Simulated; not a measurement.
La3In: settings compared

Launch command:

```bash
dft run input.yaml --threads 1 --pin off --max-ram 2560MiB --backend cpu --events-out ev --progress --plain --runs-dir out
```

The input file (plane waves):

```yaml
crystal:
  lattice:
    - [5.043626, 0.0, 0.0]
    - [0.0, 5.043626, 0.0]
    - [0.0, 0.0, 5.043626]
  atoms:
    - { symbol: La, position: [0.0, 0.5, 0.5] }
    - { symbol: La, position: [0.5, 0.0, 0.5] }
    - { symbol: La, position: [0.5, 0.5, 0.0] }
    - { symbol: In, position: [0.0, 0.0, 0.0] }
  symmetry: { tolerance: 0.0003 }
kpoints:
  mp_grid: { grid: [4, 4, 4], shift: [0, 0, 0] }
magnetization:
  spin_polarized: false
scf:
  occupations: { method: fermi_dirac }
hamiltonian:
  pseudopotentials: { kind: paw }
  xc: pbe
basis:
  ecutwfc: 420
output:
  forces: true
  stress: true
  eigenvalues: true
```

Origin of the cell: a database entry, scaled a little.

The smearing width isn't typed, so it takes its default of 0.1 eV.

Output of this run (shortened):

```
Pseudopotentials: kind: paw
Pseudopotential: La, paw, valence charge 11, recommended cutoff 420 eV (normal), La.paw
Pseudopotential: In, paw, valence charge 13, recommended cutoff 420 eV (normal), In.paw
Functional definition: PBE
  exchange = pbe_x(kappa = kappa, mu = beta*pi^2/3)
  correlation = pbe_c(beta = beta)
Crystal: 4 atoms, lattice volume = 128.301 Å³
Basis set: ecut = 420 eV, 2517 PW (Γ), exchange–correlation on 72×72×72 points (8 copies of the dense FFT grid, shifted against one another)
Bands: 28, of which v1, the nominal top of the filled ones, is band 23 counted from 1 (22 counted from 0)
Symmetry: 48 space group operations
Space group: Pm-3m (ITA 221), of the structure as read, at distance tolerance 1.5e-3 Å
k-points: 10 of 64
[… 4 lines left out …]
Initial density: superposition of atomic densities (neutral atoms: chi_scale 0, normalization atom), corrected by the library's trained network
Functional: x = pbe(κ = 0.804, μ = 0.219515), c = pbe(β = 0.066725)
SCF iter   1: F=—  HF=-24349.411108 eV  Δρ=3.74e-3  dr2=4.30e-2
SCF iter   2: F=—  HF=-24349.403294 eV  Δρ=2.34e-3  dr2=1.75e-2
SCF iter   3: F=—  HF=-24349.399806 eV  Δρ=5.88e-4  dr2=5.48e-4
SCF iter   4: F=—  HF=-24349.399713 eV  Δρ=2.12e-4  dr2=7.39e-5
SCF iter   5: F=—  HF=-24349.399783 eV  Δρ=4.04e-5  dr2=2.60e-6
SCF iter   6: F=-24349.399784 eV  HF=-24349.399784 eV  Δρ=9.37e-6  dr2=7.99e-8
SCF 1 converged in 6 iterations: F = -24349.399784 eV  dr2 = 7.99e-8
SCF converged after 6 iterations
Free energy (F): -24349.399784 eV
Harris-Foulkes:  -24349.399784 eV  (|F-HF|=7.28e-10)
Internal energy: -24349.191797 eV  (E = F + TS)
E sigma→0 (E₀):  -24349.295790 eV
Entropy (-TS):   -0.207987 eV (-51.997 meV/atom)
Fermi energy:    11.646874 eV
--- Per-component energies (eV) ---
  E_band       = -111.468011
  E_kinetic    = 824.854197
  E_local      = -2079.224282  (includes V_loc(G=0)·N_el)
  E_nonlocal   = 650.005353
  E_hartree    = 763.956771
  E_xc         = -635.340488
  E_vxc        = -544.812302  (∫ρ·V_xc dr)
  E_paw        = -20401.517679  (= ΣΔE_a)
  E_vpaw       = -490.205385  (= ΣTr[D̂ρ^β])
  E_aug_tail   = 0.000026  (compensation charges beyond the density's cutoff)
  E_ewald      = -3471.925694
  E_smearing   = -0.207987  (= −TS)
  Σ components = -24349.399784   (vs F -24349.399784, Δ=0.00e0)
--- Forces (eV/Å), atoms counted from 1 ---
  atom   1  La     0.000000    -0.000000     0.000000
  atom   2  La    -0.000000    -0.000000    -0.000000
  atom   3  La     0.000000    -0.000000     0.000000
  atom   4  In    -0.000000     0.000000    -0.000000
  max |Σ_I F_I| component: 0.0 eV/Å
--- Stress (GPa, compression-positive) ---
        0.918235      -0.000000       0.000000
        0.000000       0.918235       0.000000
        0.000000       0.000000       0.918235
  P = ⅓ Tr σ = 0.9182 GPa (9.182 kbar)
```

The same input was run again with these changes:

1. `scf.lower_state_search` default → light
2. `kpoints.mp_grid.grid` [4, 4, 4] → [5, 5, 5]
3. `basis.ecutrho_ratio` default → 4
4. `hamiltonian.xc` pbe → revpbe

```tsv
run	end	SCF iterations	P (GPa)	max force component (eV/Å)	moment (μB)	ΔE(σ→0) (meV/atom)
base	converged	6	0.92	0.000	–	0
1	converged	6	0.92	0.000	–	0.00
2	converged	7	0.87	0.000	–	-12.20
3	converged	6	0.92	0.000	–	0.00
4	converged	7	2.03	0.000	–	–
```

Energies are compared only where functional, datasets, charge and starting cell are the same.

Caveats of the base run: no spin-orbit coupling, though heavy elements are present; the k mesh is coarse if the cell is a metal.

Run 4: forces of this functional can be a tenth off on datasets made under PBE.

Time of the base run: 2.4 s on 1 thread of Arm Neoverse V2, on a shared host, peak memory 0.37 GiB, from the program's own first density.
